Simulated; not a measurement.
## Band structure of LuSe

```yaml
crystal:
  lattice:
    - [0.00000, 2.78800, 2.78800]
    - [2.78800, 0.00000, 2.78800]
    - [2.78800, 2.78800, 0.00000]
  atoms:
    - { symbol: Lu, position: [0.00000, 0.00000, 0.00000] }
    - { symbol: Se, position: [0.50000, 0.50000, 0.50000] }
```

Atoms are numbered in the order listed.

Conventional cell: a = 5.576 Å, b = 5.576 Å, c = 5.576 Å, α = 90.00°, β = 90.00°, γ = 90.00°. Around Lu (atom 1) lie 6 Se at 2.79 Å. Around Se (atom 2) lie 6 Lu at 2.79 Å.

The cell is COD entry 1538176, as deposited and not checked against the literature; nothing was relaxed.

Theory: DFT, PBE, all-electron LAPW, Dirac equation with spin-orbit coupling.

Numerical set-up: a Γ-centred 9×9×9 k mesh, Fermi–Dirac smearing of 0.02 eV, basis error target 1 meV/atom, no spin polarisation.

Points in fractions of the reciprocal vectors of this cell: Γ (0, 0, 0), X (0.5, 0, 0.5), U (0.625, 0.25, 0.625), K (0.375, 0.375, 0.75), L (0.5, 0.5, 0.5), W (0.5, 0.25, 0.75). The path joins them by straight lines in the order Γ–X–U–K–Γ–L–W–X; legs that retrace an earlier one aren't tabulated. Energies are in eV from the Fermi level.

(1) Metal or insulator at this level of theory?

(2) Tabulate bands 63 to 69, counted from the lowest band of the run, along the path.

Results:

(1) No gap opens: metallic or semimetallic.

(2) 
```csv
k (1/Å),point,band 63,band 64,band 65,band 66,band 67,band 68,band 69
0.00,Γ,-2.84,-2.84,-0.32,-0.32,-0.32,-0.32,-0.14
0.23,,-3.13,-3.13,-0.57,-0.57,0.26,0.26,0.42
0.45,,-3.56,-3.56,-1.21,-1.21,0.99,0.99,1.04
0.68,,-3.83,-3.83,-1.85,-1.85,1.44,1.44,1.54
0.90,,-3.92,-3.92,-2.27,-2.27,1.53,1.53,1.79
1.13,X,-3.93,-3.93,-2.42,-2.42,1.12,1.12,1.93
1.21,,-4.02,-4.02,-2.29,-2.29,1.22,1.22,2.01
1.29,,-4.18,-4.18,-1.98,-1.98,1.49,1.49,2.23
1.37,,-4.33,-4.33,-1.60,-1.60,1.86,1.86,2.57
1.45,,-4.50,-4.50,-1.17,-1.17,2.23,2.23,3.01
1.53,U,-4.66,-4.66,-0.68,-0.68,2.46,2.46,3.00
1.66,,-4.83,-4.83,-0.23,-0.23,2.20,2.20,2.57
1.80,,-5.04,-5.04,0.50,0.50,1.39,1.39,2.42
1.94,,-5.04,-5.04,0.50,0.50,1.39,1.39,2.42
2.08,,-4.83,-4.83,-0.23,-0.23,2.20,2.20,2.57
2.22,K,-4.66,-4.66,-0.68,-0.68,2.46,2.46,3.00
2.45,,-5.00,-5.00,1.07,1.07,2.03,2.03,2.26
2.69,,-4.86,-4.86,1.14,1.14,1.30,1.30,1.73
2.93,,-4.10,-4.10,0.38,0.38,0.51,0.51,1.09
3.17,,-3.30,-3.30,-0.13,-0.13,-0.03,-0.03,0.23
3.41,Γ,-2.84,-2.84,-0.32,-0.32,-0.32,-0.32,-0.14
3.61,,-3.23,-3.23,-0.21,-0.21,-0.08,-0.08,0.03
3.80,,-3.93,-3.93,-0.06,-0.06,0.48,0.48,0.52
4.00,,-4.56,-4.56,0.29,0.29,1.26,1.26,1.28
4.19,,-4.99,-4.99,0.91,0.91,2.16,2.16,2.18
4.39,L,-5.16,-5.16,1.52,1.52,2.47,2.47,2.66
4.55,,-5.14,-5.14,1.41,1.41,2.23,2.23,2.74
4.71,,-5.06,-5.06,1.22,1.22,1.61,1.61,2.92
4.86,,-5.02,-5.02,1.02,1.02,1.12,1.12,2.96
5.02,,-5.11,-5.11,0.84,0.84,1.01,1.01,2.20
5.18,W,-5.24,-5.24,0.88,0.88,1.03,1.03,1.70
5.30,,-5.19,-5.19,0.06,0.06,1.64,1.64,1.88
5.41,,-4.94,-4.94,-0.79,-0.79,1.60,1.60,2.65
5.52,,-4.54,-4.54,-1.56,-1.56,1.49,1.49,2.71
5.63,,-4.13,-4.13,-2.16,-2.16,1.28,1.28,2.11
5.75,X,-3.93,-3.93,-2.42,-2.42,1.12,1.12,1.93
```

The run behind this (2 atoms in its input) took 1.9 min (wall time) on one thread (processor not recorded). The program was a development build.
